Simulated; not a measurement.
**Settings and field gradients in Ti4Bi2O11**

Cell: an entry of the Crystallography Open Database (COD), taken as it stands.

Space group C2/m (No. 12); a = 14.6412, b = 3.8032, c = 10.1483 Å, β = 132.59°.

| site | Wyckoff | site symmetry | x | y | z |
| --- | --- | --- | --- | --- | --- |
| Ti1 | 4i | m | 0.6621 | 0.0000 | 0.2172 |
| Ti3 | 4i | m | 0.6204 | 0.0000 | 0.5333 |
| Bi | 4i | m | 0.1088 | 0.0000 | 0.8579 |
| O7 | 4i | m | 0.2006 | 0.0000 | 0.2418 |
| O9 | 4i | m | 0.8551 | 0.0000 | 0.4296 |
| O11 | 2b | 2/m | 0.5000 | 0.0000 | 0.0000 |
| O12 | 4i | m | 0.4369 | 0.0000 | 0.3333 |
| O14 | 4i | m | 0.6225 | 0.0000 | 0.3497 |
| O16 | 4i | m | 0.7109 | 0.0000 | 0.0551 |

One atom of each set is listed; the run and its k-mesh use a cell of 17 atoms with edges of 7.56, 7.56, 10.15 Å.

Reference run. Method: Kohn–Sham DFT, PBE, plane waves and PAW, scalar-relativistic, 420 eV cutoff, Γ-centred 7×7×4 k-points, Fermi–Dirac smearing 0.02 eV.

It gives V_zz (10²¹ V/m²) Bi -49.2 (η 0.56), O16 4.46 (η 0.49), Ti3 2.57 (η 0.10), among others. Each of these runs changes the input as listed (caps on SCF iterations aside):

A. hamiltonian.hubbard: not typed → {sites: [{species: Ti, l: d, u_eff: 1.0}], double_counting: amf}
B. magnetization: not typed → {spin_polarized: true}; total_charge: not typed → -1

**Question.** Which of these changes matter for the gradients?

**Answer.** 

| run | Bi V_zz (η) | O16 V_zz (η) | Ti3 V_zz (η) | largest change of a gradient tensor, all atoms | note |
| --- | --- | --- | --- | --- | --- |
| A | -49.2 (0.56) | 4.46 (0.48) | 2.57 (0.10) | 0.19 | converged |
| B | -38.3 (0.29) | 4.63 (0.52) | 3.46 (0.20) | 30 | converged; cell charge -1 on a uniform background; no gap left |

Run B moves them most, on Bi (V_zz from -49.2 to -38.3); against its own size the tensor moves most on Ti1 among sites above 0.3 (by 1.04, V_zz from 0.62 to -0.82).

Run B changes magnetization, total_charge together, so the table can't tell their shares apart.

On the reference run: At this cell the principal stresses reach 5 GPa in size with PBE, which can matter for small gradients. The largest force is 0.5 eV/Å, so the atoms aren't at the calculated equilibrium and relaxing them would move these values. Spin–orbit coupling is left out, which by the program's warning shifts gradients at and beside heavy atoms such as Bi by some per cent, and by up to a factor of two.

Time and hardware: 3 timed runs behind this (inputs of 17 atoms) took 2 to 4.1 min of wall time each, on one thread of Arm Neoverse V1. Launch command: `dft run input.yaml --threads 1 --pin off --max-ram 3072MiB --backend cpu --events-out ev --progress --plain --runs-dir out`. The hosts were shared, so the times are rough. The program was a development build.
